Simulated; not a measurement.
A 3-atom cell of CdI2 started from a crystallographic database, relaxed with r2SCAN+rVV10, was run in a PAW code under altered settings. All numbers are computed, without spin polarisation but where a row says otherwise.

```
Cd I
1.0
     4.24836    0.00000    0.00000
    -2.12418    3.67918    0.00000
     0.00000    0.00000    6.88442
Cd I
1 2
Direct
  0.00000 0.00000 0.00000
  0.33333 0.66667 0.24956
  0.66667 0.33333 0.75044
```

The base run's other keys:
```yaml
kpoints:
  mp_grid: { grid: [6, 6, 4] }
hamiltonian:
  xc: r2scan
scf:
  occupations: { method: fixed }
  n_extra_bands: 4
```

It takes 6 iterations with 2755 plane waves at 500 eV and 24 k points, and leaves a mean stress of +0.86 GPa. The gap over this mesh is 2.830 eV. It ran on 4 threads of Arm Neoverse N1, with other jobs on the host.

Outcomes, with energy and stress as changes against the base:
```csv
setting,outcome,ΔF (meV/atom),Δ mean stress (GPa),gap on the mesh (eV),iterations,wall time
scf.mixing.ndim: 30,converged,0.0,0.00,2.830,7,6.2 s
scf.occupations: fermi_dirac 0.2,converged,-0.1,0.00,2.830,6,6 s
basis.ecutrho_ratio: 8,converged,0.0,0.00,2.830,6,6.3 s
scf.n_extra_bands: 1,converged,0.0,0.00,2.830,7,5.5 s
accuracy: low,converged,0.0,0.00,2.830,6,5.7 s
basis.ecutwfc: 250,"converged, warned",+1219,-0.05,2.831,7,2.2 s
scf.convergence.dr2_threshold: 1e-12,converged,0.0,0.00,2.830,11,7.7 s
basis.ecutwfc: 900,converged,-2.3,0.00,2.829,6,11 s
hamiltonian.dispersion: d3bj,"converged, warned",-155,-0.69,2.830,6,5.9 s
hamiltonian.dispersion: rvv10,converged,–,-0.85,2.805,7,7.8 s
scf.occupations: methfessel_paxton 0.5,converged,0.0,0.00,2.830,6,5.9 s
hamiltonian.xc: pbesol (cutoff then 420 eV),converged,–,-1.48,2.301,7,2.3 s
"kpoints.mp_grid.grid: [8, 8, 1]",converged,-24,-0.40,3.126,7,3.3 s
scf.convergence.dr2_threshold: 0.0,refused,–,–,–,–,0.03 s
```
A dash marks a value that wasn't obtained or can't be compared. Stress is positive in compression. The base took 7.5 s.

- basis.ecutwfc: 250. 989 plane waves in place of 2755. The free energy moves by +1219 meV an atom, the mean stress by -0.05 GPa and the gap on the mesh by +0.001 eV (to 2.831). The basis is too small: these are errors of the cutoff. Warned: cutoff below recommended.
- hamiltonian.dispersion: d3bj. The free energy moves by -155 meV an atom, the mean stress by -0.69 GPa and the gap on the mesh by 0.000 eV (to 2.830). A pairwise correction adds to energy, forces and stress and leaves the bands alone. Warned: dispersion damping borrowed.
- hamiltonian.xc: pbesol. The cutoff follows the functional, from 500 to 420 eV. The mean stress moves by -1.48 GPa and the gap on the mesh by -0.529 eV (to 2.301). It's another functional on the same cell, so totals aren't comparable.
- kpoints.mp_grid.grid: [8, 8, 1]. The free energy moves by -24 meV an atom, the mean stress by -0.40 GPa (single components by up to 1.1) and the gap on the mesh by +0.297 eV (to 3.126). The gap changes mostly because other points are sampled; a mesh that misses a band edge overestimates it. The mesh is too coarse.
- scf.convergence.dr2_threshold: 0.0. The program doesn't start. Error: invalid value for `scf.convergence.dr2_threshold`: must be finite and > 0; got 0 eV

Within 1 meV an atom, 0.1 GPa and 0.005 eV of the base stay: scf.mixing.ndim: 30; scf.occupations: fermi_dirac 0.2; basis.ecutrho_ratio: 8; scf.n_extra_bands: 1; accuracy: low; scf.convergence.dr2_threshold: 1e-12; scf.occupations: methfessel_paxton 0.5.

No spin-orbit coupling is included; it can move band edges with weight on the heavy atoms by tenths of an eV.
